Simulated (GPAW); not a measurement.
# TbN (Fm-3m) in GPAW: convergence with density grid spacing (A)

Aim: find how far density grid spacing (A) must go before the results for TbN settle, at PBE. This setting moves, with any that are tied to it; all else stays.

Program: GPAW 26.7.0. These are calculated values, not measurements. Logs are shortened: lines on timing, memory, paths and dates and some standing lists are left out, and cuts for length are marked. The log counts tension as positive stress, the text compression.

## Step 1: Starting point

The structure is cubic, space group Fm-3m (No. 225). Conventional cell: a = 4.933 Å, b = 4.933 Å, c = 4.933 Å, α = 90.00°, β = 90.00°, γ = 90.00°. Tb (site symmetry m-3m) is surrounded by 6 N at 2.47 Å. Around N (site symmetry m-3m) lie 6 Tb at 2.47 Å.

## Step 2: With density grid spacing (A) 0.24

run.py reads:

```python
from ase.dft.bandgap import bandgap
from ase.io import read, write
from ase.units import GPa
from gpaw import GPAW, PW

atoms = read('POSCAR')
atoms.set_initial_magnetic_moments([6.0, 0.0])

calc = GPAW(mode=PW(800),
            h=0.24,
            xc='PBE',
            kpts={'size': (7, 7, 7), 'gamma': True},
            occupations={'name': 'fermi-dirac', 'width': 0.05},
            nbands=25,
            convergence={'density': 1e-05, 'energy': 1e-05},
            maxiter=100,
            txt='gpaw.txt')
atoms.calc = calc
energy = atoms.get_potential_energy()
forces = atoms.get_forces()
stress = atoms.get_stress()
calc.write('gs.gpw')
write('result.traj', atoms)
print(f'Energy: {energy:.6f} eV')
print('Forces (eV/A):')
print(forces.round(4))
print('Stress (GPa):', (stress / GPa).round(3))
print('Moments:', calc.get_magnetic_moments().round(3))
print('Fermi level:', round(calc.get_fermi_level(), 4), 'eV')
print(f'Gap: {bandgap(calc)[0]:.4f} eV, direct: {bandgap(calc, direct=True)[0]:.4f} eV')
```

POSCAR reads:

```
TbN
1.0
    0.0000000000      2.4665000000      2.4665000000
    2.4665000000      0.0000000000      2.4665000000
    2.4665000000      2.4665000000      0.0000000000
Tb N
1 1
Direct
    0.0000000000      0.0000000000      0.0000000000
    0.5000000000      0.5000000000      0.5000000000
```

Potentials or basis: GPAW PAW data sets (gpaw-data 1.2.1), pw.

Launch:

```bash
OMP_NUM_THREADS=1 python run.py
```

Wall time 2.6 s (1 thread of Arm Neoverse V1, shared host); peak memory 0.14 GiB.

The program refused the input.

## Step 3: With density grid spacing (A) 0.2

run.py, as its differences from that of step 2:

```diff
@@ -9,3 +9,3 @@
 calc = GPAW(mode=PW(800),
-            h=0.24,
+            h=0.2,
             xc='PBE',
```

POSCAR is that of step 2.

Potentials or basis: GPAW PAW data sets (gpaw-data 1.2.1), pw.

Launch:

```bash
OMP_NUM_THREADS=1 python run.py
```

gpaw.txt:

```text
__  _  _
 | _ |_)|_||  |
 |__||  | ||/\| - 26.7.0

Input parameters:
  mode=PW(ecut=800.0),
  convergence={'density': 1e-05, 'energy': 1e-05},
  h=0.2,
  kpts=MonkhorstPack(size=(7, 7, 7), gamma=True),
  maxiter=100,
  nbands=25,
  occupations=Occupations(name='fermi-dirac', width=0.05),
  xc=XC(name='PBE')

Diagonalizing LCAO Hamiltonian
Converting LCAO to pw mode

               N

       Tb

Atoms  # Å, Bohr magnetons
|   | symbol |        x |        y |        z |    initial magnetic moments |
|---|--------|----------|----------|----------|-----------------------------|
| 0 |     Tb | 0.000000 | 0.000000 | 0.000000 | ( 0.0000,  0.0000,  6.0000) |
| 1 |      N | 2.466500 | 2.466500 | 2.466500 | ( 0.0000,  0.0000,  0.0000) |

Unit cell  # Å
| periodic |        x |        y |        z |  lengths |    angles |
|----------|----------|----------|----------|----------|-----------|
|      yes | 0.000000 | 2.466500 | 2.466500 | 3.488158 | 60.000000 |
|      yes | 2.466500 | 0.000000 | 2.466500 | 3.488158 | 60.000000 |
|      yes | 2.466500 | 2.466500 | 0.000000 | 3.488158 | 60.000000 |

Number of symmetries: 48
Symmetry operations  # r_c * U_cc + t_c -> r_c
|    | kind |            matrix            |
|----|------|------------------------------|
|  0 |  σ   |  1, 0, 0,  1, 0,-1,  1,-1, 0 |
|  1 |  C2  |  1, 0, 0,  1,-1, 0,  1, 0,-1 |
|  2 |  E   |  1, 0, 0,  0, 1, 0,  0, 0, 1 |
|  3 |  σ   |  1, 0, 0,  0, 0, 1,  0, 1, 0 |
|  4 |  C4  |  1, 0,-1,  1, 0, 0,  1,-1, 0 |
|  5 |  S6  |  1, 0,-1,  1,-1, 0,  1, 0, 0 |
|  6 |  σ   |  1, 0,-1,  0, 1,-1,  0, 0,-1 |
|  7 |  C3  |  1, 0,-1,  0, 0,-1,  0, 1,-1 |
|  8 |  S6  |  1,-1, 0,  1, 0, 0,  1, 0,-1 |
|  9 |  C4  |  1,-1, 0,  1, 0,-1,  1, 0, 0 |
| 10 |  C3  |  1,-1, 0,  0,-1, 1,  0,-1, 0 |
| 11 |  σ   |  1,-1, 0,  0,-1, 0,  0,-1, 1 |
| 12 |  σ   |  0, 1, 0,  1, 0, 0,  0, 0, 1 |
| 13 |  C4  |  0, 1, 0,  0, 1,-1, -1, 1, 0 |
| 14 |  C3  |  0, 1, 0,  0, 0, 1,  1, 0, 0 |
| 15 |  S6  |  0, 1, 0, -1, 1, 0,  0, 1,-1 |
| 16 |  C2  |  0, 1,-1,  1, 0,-1,  0, 0,-1 |
| 17 |  σ   |  0, 1,-1,  0, 1, 0, -1, 1, 0 |
| 18 |  S4  |  0, 1,-1,  0, 0,-1,  1, 0,-1 |
| 19 |  C4  |  0, 1,-1, -1, 1, 0,  0, 1, 0 |
| 20 |  C3  |  0, 0, 1,  1, 0, 0,  0, 1, 0 |
| 21 |  σ   |  0, 0, 1,  0, 1, 0,  1, 0, 0 |
| 22 |  S6  |  0, 0, 1,  0,-1, 1, -1, 0, 1 |
| 23 |  C4  |  0, 0, 1, -1, 0, 1,  0,-1, 1 |
| 24 |  S4  |  0, 0,-1,  1, 0,-1,  0, 1,-1 |
| 25 |  C3  |  0, 0,-1,  0, 1,-1,  1, 0,-1 |
| 26 |  C2  |  0, 0,-1,  0,-1, 0, -1, 0, 0 |
| 27 |  S6  |  0, 0,-1, -1, 0, 0,  0,-1, 0 |
| 28 |  S4  |  0,-1, 1,  1,-1, 0,  0,-1, 0 |
| 29 |  C4  |  0,-1, 1,  0, 0, 1, -1, 0, 1 |
| 30 |  C2  |  0,-1, 1,  0,-1, 0,  1,-1, 0 |
| 31 |  σ   |  0,-1, 1, -1, 0, 1,  0, 0, 1 |
| 32 |  C3  |  0,-1, 0,  1,-1, 0,  0,-1, 1 |
| 33 |  S6  |  0,-1, 0,  0, 0,-1, -1, 0, 0 |
| 34 |  S4  |  0,-1, 0,  0,-1, 1,  1,-1, 0 |
| 35 |  C2  |  0,-1, 0, -1, 0, 0,  0, 0,-1 |
| 36 |  C2  | -1, 1, 0,  0, 1, 0,  0, 1,-1 |
| 37 |  S6  | -1, 1, 0,  0, 1,-1,  0, 1, 0 |
| 38 |  S4  | -1, 1, 0, -1, 0, 1, -1, 0, 0 |
| 39 |  C3  | -1, 1, 0, -1, 0, 0, -1, 0, 1 |
| 40 |  S6  | -1, 0, 1,  0, 0, 1,  0,-1, 1 |
| 41 |  C2  | -1, 0, 1,  0,-1, 1,  0, 0, 1 |
| 42 |  C3  | -1, 0, 1, -1, 1, 0, -1, 0, 0 |
| 43 |  S4  | -1, 0, 1, -1, 0, 0, -1, 1, 0 |
| 44 |  C2  | -1, 0, 0,  0, 0,-1,  0,-1, 0 |
| 45 |  i   | -1, 0, 0,  0,-1, 0,  0, 0,-1 |
[... 91 lines left out ...]
    | kind |    occ | energy [eV] | rcut [Å] |
    |------|--------|-------------|----------|
    |   2s |  2.000 |     -18.583 |    0.603 |
    |   2p |  3.000 |      -7.089 |    0.529 |
    |    s |        |       8.629 |    0.603 |
    |    p |        |      20.123 |    0.529 |
    |    d |        |       0.000 |    0.577 |

    Using partial waves for N as LCAO basis

Reference energy: -320096.968121  # eV

eigensolver:
  PPCG
  Converge bands: occupied
  niter=2

density mixing:
  MSR1-Mixer
  Pratt-step length: 0.05
  Maximum mixing coefficient: 0.75
  Old densities: 10
  SVD Regularization: 0.005
  Good broyden scale: 1.0
  Trust region scale: 1.0
  Backstep threshold: 4.0
  History deletion threshold: 6.0
  Fourier metric: weight=20.0, sigma=0.015

occupation numbers:
  Fermi-Dirac:
    width: 0.0500  # eV

poisson solver:
  ecut: 6400.0  # eV

xc functional:
  name: PBE with 2 nearest neighbor stencil

convergence criteria:
- Maximum integral of absolute [dens]ity change: 1e-05 electrons / valence electron
- Maximum [total energy] change in last 3 cyles: 1e-05 eV / valence electron
- Maximum integral of absolute [eigenst]ate change: 4e-08 eV^2 / valence electron
maximum number of iterations: 100

SCF iterations
|iter     | |      energy | eigst |  dens |  magmom |
|---------|-|-------------|-------|-------|---------|
|iter:   1| |  -19.992385 | -0.27 |       |  +5.8330|
|iter:   2| |  -19.658038 | -2.42 | -0.86 |  +5.8415|
|iter:   3| |  -19.113353 | -1.62 | -0.91 |  +5.9409|
|iter:   4| |  -19.211098 | -1.71 | -1.24 |  +6.0297|
|iter:   5| |  -19.053628 | -2.11 | -1.36 |  +6.0124|
|iter:   6| |  -19.047016 | -2.66 | -1.55 |  +6.0416|
|iter:   7| |  -19.048954 | -4.36 | -2.31 |  +6.0419|
|iter:   8| |  -19.049804 | -4.76 | -2.67 |  +6.0371|
|iter:   9| |  -19.049942 | -6.49 | -3.14 |  +6.0358|
|iter:  10| |  -19.050017c| -5.93 | -3.34 |  +6.0344|
|iter:  11| |  -19.050011c| -7.91c| -3.96 |  +6.0352|
|iter:  12| |  -19.050009c| -8.00c| -4.22 |  +6.0356|
|iter:  13| |  -19.050009c| -8.34c| -5.11c|  +6.0356|

Converged in 13 steps
Energy contributions relative to reference atoms: (reference = -320096.968121)

Energy contributions:
  Kinetic:         -72.227214
  Coulomb:          61.756795
  Zero:              2.163881
  External:          0.000000
  Xc:              -10.707294
  Entropy:          -0.072355
  Spinorbit:         0.000000
  ----------------------------
  Free energy:     -19.086187
  Extrapolated:    -19.050009

dipole moment: (-27.000707, -27.000707, -27.000707)  # |e|*Ang

Total magnetic moment: (0.000000, 0.000000, 6.035568)

Local magnetic moments
|        x |        y |        z |
|----------|----------|----------|
| 0.000000 | 0.000000 | 5.922814 |  # Tb   0
| 0.000000 | 0.000000 | 0.016250 |  # N    1

Fermi level: 10.978
Eigenvalues  # (at kpt = [0.000, 0.000, 0.000])
| band index |      eig [eV] | occ [0-1] |      eig [eV] | occ [0-1] |
|------------|---------------|-----------|---------------|-----------|
|          0 |       -34.811 |     1.000 |       -32.186 |     1.000 |
|        ... |               |           |               |           |
|          4 |        -2.796 |     1.000 |        -2.643 |     1.000 |
|          5 |         6.218 |     1.000 |         9.409 |     1.000 |
|          6 |         6.218 |     1.000 |         9.409 |     1.000 |
|          7 |         6.218 |     1.000 |         9.409 |     1.000 |
|          8 |         6.633 |     1.000 |        10.855 |     0.922 |
|          9 |         6.633 |     1.000 |        11.240 |     0.005 |
[... 8 lines left out ...]
|         18 |        13.949 |     0.000 |        14.206 |     0.000 |
|         19 |        15.331 |     0.000 |        16.116 |     0.000 |
|        ... |               |           |               |           |
|         24 |        35.115 |     0.000 |        35.435 |     0.000 |

No gap
No difference between direct/indirect transitions

Forces  # eV/Ang
|       x |        y |        z |
|---------|----------|----------|
| 0.00000 |  0.00000 | -0.00000 |  # Tb   0
| 0.00000 | -0.00000 | -0.00000 |  # N    1

Stress tensor  # eV/Ang^3
|        x |         y |         z |
|----------|-----------|-----------|
| 0.019766 |  0.000000 |  0.000000 |
| 0.000000 |  0.019766 | -0.000000 |
| 0.000000 | -0.000000 |  0.019766 |

# Writing to gs.gpw (mode='')
```

It took 37 s on 1 thread of Arm Neoverse V1, shared host; peak memory 0.18 GiB.

What came out:

```
Free energy            : -19.0862 eV
Pressure               : -3.2 GPa
Band gap on the k mesh : none (metal or under the smearing width)
Net moment             : 6.04 μB per cell
Site moments           : Tb +5.92; N +0.02 μB
```

## Step 4: With density grid spacing (A) 0.17

run.py, as its differences from that of step 3:

```diff
@@ -9,3 +9,3 @@
 calc = GPAW(mode=PW(800),
-            h=0.2,
+            h=0.17,
             xc='PBE',
```

POSCAR is that of step 3.

Launch:

```bash
OMP_NUM_THREADS=1 python run.py
```

Run time: 47 s. Hardware: 1 thread of Arm Neoverse V1, shared host; peak memory 0.19 GiB.

Results:

```yaml
Free_energy: -19.0886 eV
Pressure: -2.9 GPa
Band_gap_on_the_k_mesh: none (metal or under the smearing width)
Net_moment: 6.04 μB per cell
Site_moments: Tb +5.92; N +0.02 μB
```

## Step 5: With density grid spacing (A) 0.15

run.py, as its differences from that of step 4:

```diff
@@ -9,3 +9,3 @@
 calc = GPAW(mode=PW(800),
-            h=0.17,
+            h=0.15,
             xc='PBE',
```

POSCAR is that of step 4.

Launch:

```bash
OMP_NUM_THREADS=1 python run.py
```

Wall time 53 s (1 thread of Arm Neoverse V1, shared host); peak memory 0.21 GiB.

It converged, with:

```
Free energy            : -19.0873 eV
Pressure               : -2.9 GPa
Band gap on the k mesh : none (metal or under the smearing width)
Net moment             : 6.04 μB per cell
Site moments           : Tb +5.92; N +0.02 μB
```

## Step 6: With density grid spacing (A) 0.13

run.py, as its differences from that of step 5:

```diff
@@ -9,3 +9,3 @@
 calc = GPAW(mode=PW(800),
-            h=0.15,
+            h=0.13,
             xc='PBE',
```

POSCAR is that of step 5.

Potentials or basis: GPAW PAW data sets (gpaw-data 1.2.1), pw.

Launch:

```bash
OMP_NUM_THREADS=1 python run.py
```

Run time: 70 s. Hardware: 1 thread of Arm Neoverse V1, shared host; peak memory 0.23 GiB.

It converged, with:

```yaml
Free_energy: -19.0873 eV
Pressure: -2.9 GPa
Band_gap_on_the_k_mesh: none (metal or under the smearing width)
Net_moment: 6.04 μB per cell
Site_moments: Tb +5.92; N +0.02 μB
```

## Step 7: With density grid spacing (A) 0.11

run.py, as its differences from that of step 6:

```diff
@@ -9,3 +9,3 @@
 calc = GPAW(mode=PW(800),
-            h=0.13,
+            h=0.11,
             xc='PBE',
```

POSCAR is that of step 6.

Launch:

```bash
OMP_NUM_THREADS=1 python run.py
```

Wall time 75 s (1 thread of Arm Neoverse V1, shared host); peak memory 0.28 GiB.

Results (log left out):

```
Free energy            : -19.0873 eV
Pressure               : -2.9 GPa
Band gap on the k mesh : none (metal or under the smearing width)
Net moment             : 6.04 μB per cell
Site moments           : Tb +5.92; N +0.02 μB
```

## Step 8: With density grid spacing (A) 0.09

run.py, as its differences from that of step 7:

```diff
@@ -9,3 +9,3 @@
 calc = GPAW(mode=PW(800),
-            h=0.11,
+            h=0.09,
             xc='PBE',
```

POSCAR is that of step 7.

Launch:

```bash
OMP_NUM_THREADS=1 python run.py
```

Run time: 2.8 min. Hardware: 1 thread of Arm Neoverse V1, shared host; peak memory 0.39 GiB.

Results (log left out):

| Item | Value |
| --- | --- |
| Free energy | -19.0873 eV |
| Pressure | -2.9 GPa |
| Band gap on the k mesh | none (metal or under the smearing width) |
| Net moment | 6.04 μB per cell |
| Site moments | Tb +5.92; N +0.02 μB |

## Step 9: The series at a glance

| density grid spacing (A) | energy less the tightest run, at zero smearing (meV/atom) | pressure (GPa) | SCF cycles | CPU time (s) | peak memory (GiB) |
| --- | --- | --- | --- | --- | --- |
| 0.24 | refused | - | - | - | - |
| 0.2 | 0.56 | -3.17 | 13 | 37 | 0.18 |
| 0.17 | -0.63 | -2.90 | 13 | 47 | 0.19 |
| 0.15 | 0.02 | -2.93 | 13 | 53 | 0.21 |
| 0.13 | 0.01 | -2.93 | 13 | 70 | 0.23 |
| 0.11 | 0.00 | -2.93 | 13 | 75 | 0.28 |
| 0.09 | 0.00 | -2.93 | 13 | 170 | 0.39 |

Against the tightest run, the energy stays within 1 meV/atom from 0.2 on; the pressure stays within 0.1 GPa from 0.17 on. The tightest run that finished is the yardstick and may itself not be fully converged.

Caveats: one-centre terms of the f shell are cut off; the magnetic or orbital state may not be the lowest; spin-orbit coupling is left out, which moves the levels of the heavy elements; without U or exact exchange the f levels are misplaced, which can close gaps and shift moments and volumes.
